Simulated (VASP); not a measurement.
Wanted: the native input for a VASP 6.6.1 run.

```
Task                   : single point
Functional             : PBE
Potentials or basis    : VASP PAW PBE potentials, release 64 (Ca_sv, F)
Cutoff                 : 520 eV
k mesh                 : 6 × 6 × 8
Occupations            : gaussian, width 0.05 eV
Spin                   : no spin polarisation
Dipole correction      : no
Further INCAR settings : ALGO = Fast; EDIFF = 1e-06; NBANDS = 19
```

The structure of CaF2 lies in POSCAR:

```
CaF2
1.0
    3.7495730000     -0.0187478650      0.0000000000
   -0.0187478650      3.7495730000      0.0000000000
    0.0000000000      0.0000000000      3.0228940000
Ca F
1 2
Direct
    0.0000000000      0.0000000000      0.5000000000
    0.0000000000      0.5000000000      0.0000000000
    0.5000000000      0.0000000000      0.0000000000
```

The cell comes from a database or a generator and needn't be the stable form of this composition.

The cell isn't the ideal one: strain -0.0100 x Voigt [0, 0, 0, 0, 0, 1], atoms carried along.

The input as run:

INCAR

```
PREC = Accurate ; ENCUT = 520
EDIFF = 1E-6 ; ISMEAR = 0
SIGMA = 0.05 ; LREAL = F
LASPH = T ; NELM = 80
ALGO = Fast ; ISIF = 2
LWAVE = F ; LCHARG = T
GGA = PE ; LELF = T
LVHAR = T ; NBANDS = 19
```

KPOINTS

```
Automatic mesh
0
Gamma
  6 6 8
```

Potentials or basis: VASP PAW PBE potentials, release 64 (Ca_sv, F).

Command:

```bash
$ cat potpaw_PBE.64/Ca_sv/POTCAR potpaw_PBE.64/F/POTCAR > POTCAR
$ mpirun -np 1 vasp_std > vasp.out
```

Results of the run:

The pressure is 0.0 GPa and the band gap on the k mesh is 5.14 eV, indirect (least direct gap 5.70 eV).

Wall time 35 s on 1 thread of Intel(R) Xeon(R) 6975P-C (Granite Rapids) (shared host), peak memory 0.16 GiB.
